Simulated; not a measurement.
**CsAu under changes of volume**

One of the cells (38.600 Å³/atom); the others are scaled copies at fixed shape and fractional positions:

```
Au Cs
1.0
     4.25800    0.00000    0.00000
     0.00000    4.25800    0.00000
     0.00000    0.00000    4.25800
Au Cs
1 1
Direct
  0.00000 0.00000 0.00000
  0.50000 0.50000 0.50000
```

| Property | Result |
| --- | --- |
| Program | unnamed code |
| Functional | r2SCAN |
| Potentials or basis | built-in PAW |
| Cutoff | 500 eV (not typed: the program's choice for these potentials) |
| k mesh | 6 × 6 × 6 |
| Occupations | fermi-dirac, width 0.05 eV |
| Spin | no spin polarisation |

```csv
volume (Å³/atom),energy over the lowest point (meV/atom),pressure (GPa),gap on the mesh (eV)
36.284,9.95,1.2,1.22
37.056,4.94,0.8,1.25
37.828,1.75,0.5,1.28
38.600,0.16,0.2,1.30
39.372,0.00,-0.1,1.33
40.144,?,?,?
40.916,3.35,-0.6,1.38
```

Task: What does the run at 40.144 Å³/atom give?

Result: Energy over the lowest point 1.11 meV/atom; pressure -0.4 GPa; gap on the mesh 1.35 eV.

Worked out: A Birch-Murnaghan fit of order 3 (a polynomial in V^(-2/3)) to the other rows has its minimum at 39.07 Å³/atom with B0 = V·E''(V) = 13.9 GPa and B' = 5.0. It gives 1.11 meV/atom at 40.144 Å³/atom, against the run's 1.11, and -dE/dV = -0.4 GPa, against -0.4. A straight line through the other rows of the gap, of slope 1.32 eV per unit of ln V, gives 1.35 eV, against the run's 1.35.

Energies are extrapolated to zero smearing.

Caveats: spin-orbit coupling is left out, which moves the levels of the heavy elements; the PAW data sets come from PBE, with cores solved anew for the run's functional, which leaves a small shift of forces and pressure.

A mesh can miss the band edges.

Cost: 7 timed runs behind this (r2SCAN single point; inputs of 2 atoms) took 2.6 to 3.7 s of wall time each (median 3.2 s), on 2 threads of Arm Neoverse V1. Launch command: `dft run input.yaml --threads 2 --pin off --max-ram 5632MiB --backend cpu --events-out ev --progress --plain --runs-dir out`. The hosts were shared with other jobs. The program was a development build.
